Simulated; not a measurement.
BaScO2F, space group P4/mmm: an equation of state with a fit, run with the program's Python interface.

`run_eos.py`
```python
"""Energy against volume for BaScO2F, with a fit."""

import warnings

import dft as az
import numpy as np
from pymatgen.analysis.eos import EOS

vectors0 = np.array([
    [4.2069, 0.0, 0.0],
    [0.0, 4.2069, 0.0],
    [0.0, 0.0, 4.2114],
])
sites = [
    ("Ba", (0.5, 0.5, 0.5)),
    ("Sc", (0.0, 0.0, 0.0)),
    ("O", (0.5, 0.0, 0.0)),
    ("O", (0.0, 0.5, 0.0)),
    ("F", (0.0, 0.0, 0.5)),
]


def make_crystal(cell):
    crystal = az.Crystal(lattice=az.Lattice.of(cell))
    for symbol, position in sites:
        crystal = crystal.atom(symbol, position)
    return crystal


def main() -> None:
    warnings.simplefilter("ignore", az.DeckWarning)

    # scale the volume, keep shape and fractions
    volumes, energies = [], []
    for scale in np.linspace(0.94, 1.06, 7):
        cell = vectors0 * scale ** (1 / 3)
        model = (
            make_crystal(cell).calculation()
            .functional("pbe")
            .occupations("fixed")
            .basis(470)
            .kpoints(4, 4, 4)
        )
        rep = model.run(threads=1, backend="cpu").report
        volumes.append(abs(np.linalg.det(cell)) / len(sites))
        energies.append(rep["free_energy_ev"] / len(sites))
        print(f"V = {volumes[-1]:8.4f} A^3/atom  F = {energies[-1]:.5f} eV/atom")

    for form in ["pourier_tarantola", "birch_murnaghan"]:
        fit = EOS(eos_name=form).fit(volumes, energies)
        print(f"{form:18s} V0 {fit.v0:8.4f} A^3/atom  B0 {fit.b0_GPa:7.1f} GPa  B1 {fit.b1:5.2f}")


if __name__ == "__main__":
    main()
```

Its results, one of them left out:

| V (Å³/atom) | F less the lowest row shown (meV/atom) |
| --- | --- |
| 14.012 | 14.14 |
| 14.310 | ? |
| 14.609 | 0.00 |
| 14.907 | 0.06 |
| 15.205 | 4.24 |
| 15.503 | 11.85 |
| 15.801 | 23.00 |

What is the missing energy at 14.310 Å³ an atom?

A third-order Birch-Murnaghan fit, E = E0 + (9 V0 B0 / 16) [(t - 1)³ B' + (t - 1)² (6 - 4t)] with t = (V0/V)^(2/3), through the 6 rows shown gives V0 = 14.754 Å³, B0 = 114.6 GPa, B' = 4.43 and E0 = -0.50 meV. At V = 14.310 Å³, t = 1.02055, and the fit interpolates to 4.54 meV. The run gave 4.51 meV, a miss of 0.03 meV.

Notes:
- No spin polarisation was allowed.
- Shape and fractional positions are held along the curve, so the bulk modulus is an upper value where they are free to relax.
- This cell is a computed structure, which may not be the phase found in nature.

Cost: 8 timed runs behind this (inputs of 5 atoms) took 1.6 to 13 s of wall time each (median 1.7 s), on one thread (processor not recorded). The program was a development build.
